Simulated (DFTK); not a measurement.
# B2W (P6/mmm) in DFTK: reference runs

How does B2W come out in PBE? The cell is run as given.

All numbers are computed with DFTK 0.8.2; they aren't measurements. Logs are shortened: lines on timing, memory, paths and dates and some standing lists are left out, and cuts for length are marked.

## (1) The structure

Symmetry: P6/mmm, No. 191, hexagonal system. Conventional cell: a = 3.020 Å, b = 3.020 Å, c = 3.050 Å, α = 90.00°, β = 90.00°, γ = 120.00°. Around W (site symmetry 6/mmm) lie 12 B at 2.32 Å. B (site symmetry -6m2) is surrounded by 3 B at 1.74 Å.

## (2) Single point, PBE

File run.jl:

```julia
using DFTK
using PseudoPotentialData
using Unitful, UnitfulAtomic
using LinearAlgebra, Printf
include("save.jl")
disable_threading()

# lattice vectors are the columns
lattice = austrip(1u"Å") * [          3.02          -1.51            0.0;
                      0.0   2.6153967194            0.0;
                      0.0            0.0           3.05]
symbols   = [:W, :B, :B]
positions = [[0.0, 0.0, 0.0],
             [0.6666666667, 0.3333333333, 0.5],
             [0.3333333333, 0.6666666667, 0.5]]
pseudopotentials = PseudoFamily("dojo.nc.sr.pbe.v0_4_1.standard.upf")
elements = Dict(s => ElementPsp(s, pseudopotentials) for s in unique(symbols))
atoms    = [elements[s] for s in symbols]

build_model(lattice, positions; symmetries=true) =
    model_DFT(lattice, atoms, positions;
              functionals=PBE(),
              temperature=austrip(0.05u"eV"),
              smearing=Smearing.FermiDirac(),
              symmetries)
Ecut  = 38.0  # hartree
kgrid = [10, 10, 9]
tol   = 1e-6
to_GPa = ustrip(uconvert(u"GPa", 1u"hartree/bohr^3"))

model = build_model(lattice, positions)
basis = PlaneWaveBasis(model; Ecut, kgrid)
display(basis)
scfres = self_consistent_field(basis;
                               tol,
                               nbandsalg=AdaptiveBands(model; n_bands_converge=15))
display(scfres.energies)
@printf "Fermi level: %.6f eV\n" ustrip(auconvert(u"eV", something(scfres.εF, NaN)))
forces = compute_forces_cart(scfres)
println("Forces (eV/Å)")
for (s, f) in zip(symbols, forces)
    @printf "%-3s %12.6f %12.6f %12.6f\n" s ustrip.(auconvert.(u"eV/Å", f))...
end
stress = compute_stresses_cart(scfres)
println("Stress (GPa)")
display(round.(stress * to_GPa; digits=4))
println("Levels at the first k-point (eV): ", round.(ustrip.(auconvert.(u"eV", scfres.eigenvalues[1][1:scfres.n_bands_converge])); digits=4))
save_scf!(scfres; forces, stress)
```

Potentials or basis: dojo.nc.sr.pbe.v0_4_1.standard.upf (PBE).

On the command line:

```
> julia --threads=1 run.jl  # save.jl only writes the numbers to a file and isn't shown; printed stress counts tension as positive; times include loading and compiling
```

The program printed:

```text
PlaneWaveBasis discretization:

    Ecut                 : 38.0 Ha
    fft_size             : (36, 36, 36), 46656 total points
    kgrid                : MonkhorstPack([10, 10, 9])
    num.   red. kpoints  : 900
    num. irred. kpoints  : 70

    Discretized Model(gga_x_pbe+gga_c_pbe, 3D):
        lattice (in Bohr)    : [5.70697   , -2.85349  , 0         ]
                               [0         , 4.94238   , 0         ]
                               [0         , 0         , 5.76366   ]
        unit cell volume     : 162.57 Bohr³

        atoms                : B₂W
        pseudopot. family    : PseudoFamily("dojo.nc.sr.pbe.v0_4_1.standard.upf")

        num. electrons       : 20
        spin polarization    : none
        temperature          : 0.0018375 Ha
        smearing             : DFTK.Smearing.FermiDirac()

        terms                : Kinetic()
                               AtomicLocal()
                               AtomicNonlocal()
                               Ewald(nothing)
                               PspCorrection()
                               Hartree()
                               Xc(gga_x_pbe, gga_c_pbe)
                               Entropy()
n     Energy            log10(ΔE)   log10(Δρ)   Diag   Δtime
---   ---------------   ---------   ---------   ----   ------
  1   -81.58650448982                   -0.63    5.9    7.53s
  2   -81.72354004586       -0.86       -1.26    3.1    4.35s
  3   -81.73039908358       -2.16       -1.77    3.3    4.85s
  4   -81.73050152052       -3.99       -2.44    1.0    3.31s
  5   -81.73052208554       -4.69       -3.08    3.0    4.62s
  6   -81.73052228598       -6.70       -4.06    2.5    4.41s
  7   -81.73052229926       -7.88       -4.54    4.2    5.14s
  8   -81.73052229980       -9.27       -5.21    2.0    3.72s
  9   -81.73052229983      -10.48       -5.85    2.8    4.21s
 10   -81.73052229983      -12.03       -6.58    2.8    3.41s
Energy breakdown (in Ha):
    Kinetic             25.0996224
    AtomicLocal         -43.7310794
    AtomicNonlocal      12.5910525
    Ewald               -67.5712851
    PspCorrection       2.2740072
    Hartree             8.8756588
    Xc                  -19.2681515
    Entropy             -0.0003471

    total               -81.730522299833
Fermi level: 19.749459 eV
Forces (eV/Å)
W      -0.000000     0.000000     0.000000
B      -0.000000     0.000000    -0.000000
B       0.000000    -0.000000     0.000000
Stress (GPa)
3×3 StaticArraysCore.SMatrix{3, 3, Float64, 9} with indices SOneTo(3)×SOneTo(3):
 -32.0105   -0.0      -0.0
   0.0     -32.0105    0.0
   0.0       0.0     -48.8217
Levels at the first k-point (eV): [-55.4427, -19.7768, -19.5167, -19.5167, 2.9418, 13.4441, 13.4441, 13.5648, 15.9753, 20.1442, 20.1442, 23.0953, 23.0953, 23.2252, 23.2252]
```

Run time: 1.8 min. Hardware: 1 thread of Intel Xeon 6975P-C (Granite Rapids), shared host; peak memory 1.9 GiB.

Results:

```
Free energy            : -2224.0008 eV
Pressure               : 37.6 GPa
Band gap on the k mesh : none (metal or under the smearing width)
```

Caveat: the pressure on the cell as given is tens of GPa.
